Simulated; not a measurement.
Working through a convergence test of the k-point mesh of TiS, space group P-6m2

Program: an electronic-structure code through its Python package.

The script reads `tis.vasp`:
```text
TiS
1.0
   3.26717078    0.00000000    0.00000000
  -1.63358539    2.82945290    0.00000000
   0.00000000    0.00000000    3.21706211
Ti S
1 1
Direct
   0.66666667    0.33333333    0.00000000
   0.00000000    0.00000000    0.50000000
```

Interactive session:
```pycon
>>> import dft as az
>>> from ase.io import read
>>> from tabulate import tabulate
>>> atoms = read("tis.vasp", format="vasp")
>>> crystal = az.Crystal.from_ase(atoms)
>>> base = (
...     crystal.calculation()
...     .occupations(az.OccupationsMethod.METHFESSEL_PAXTON, width=0.02)
...     .basis(260, density_ratio=8)
...     .functional("pbe", dispersion="d3bj")
... )
>>> rows = []
>>> for value in [(3, 3, 2), (4, 4, 3), (5, 5, 4), (6, 6, 6), (8, 8, 7), (10, 10, 9)]:
...     r = base.kpoints(*value).run().report
...     rows.append((value, r["free_energy_ev"] / len(r["lattice"]["sites"]), r["n_iterations"], r["n_kpoints"]))
...
DeckWarning: basis.ecutwfc = 260 eV is below the records' recommended 420 eV, and the density's cutoff is lower with it unless basis.ecutrho_ratio is high enough to keep the records' density cutoff: compare with a run at a higher cutoff
>>> print(tabulate(rows, headers=["mesh", "F/atom (eV)", "iterations", "k-points"], floatfmt=".4f", tablefmt="grid"))
+-------------+---------------+--------------+------------+
| mesh        |   F/atom (eV) |   iterations |   k-points |
+=============+===============+==============+============+
| (3, 3, 2)   |    -1702.4754 |            6 |          6 |
+-------------+---------------+--------------+------------+
| (4, 4, 3)   |    -1702.5022 |            6 |          8 |
+-------------+---------------+--------------+------------+
| (5, 5, 4)   |    -1702.5247 |            6 |         15 |
+-------------+---------------+--------------+------------+
| (6, 6, 6)   |    -1702.5382 |            6 |         28 |
+-------------+---------------+--------------+------------+
| (8, 8, 7)   |    -1702.5354 |            6 |         40 |
+-------------+---------------+--------------+------------+
| (10, 10, 9) |    -1702.5336 |            6 |         70 |
+-------------+---------------+--------------+------------+
>>> # the last row is the reference
>>> for row in rows[:-1]:
...     shift = 1000 * (row[1] - rows[-1][1])
...     print(f"{row[0]}: {shift:+.2f} meV/atom" + ("  (within 1 meV)" if abs(shift) < 1 else ""))
...
(3, 3, 2): +58.15 meV/atom
(4, 4, 3): +31.36 meV/atom
(5, 5, 4): +8.84 meV/atom
(6, 6, 6): -4.60 meV/atom
(8, 8, 7): -1.81 meV/atom
```

Caveats:
- The cutoff lies under the one recommended for these potentials.
- Spin is left out of this run.
- Dispersion corrections can be off by several per cent in the lattices of metals, and by several GPa in the pressure at a fixed cell.
- The structure comes from a database of computed cells and needn't be a stable or known phase.
- Warnings are shown shortened and without file and line.
- Shifts are counted from the finest mesh, which is itself no proven limit.
- Wall time of the script: 8.4 s on 1 thread of Arm Neoverse N1 (shared host), peak memory 0.4 GiB.

(Lines on the test bed's own set-up are left out of the output.)
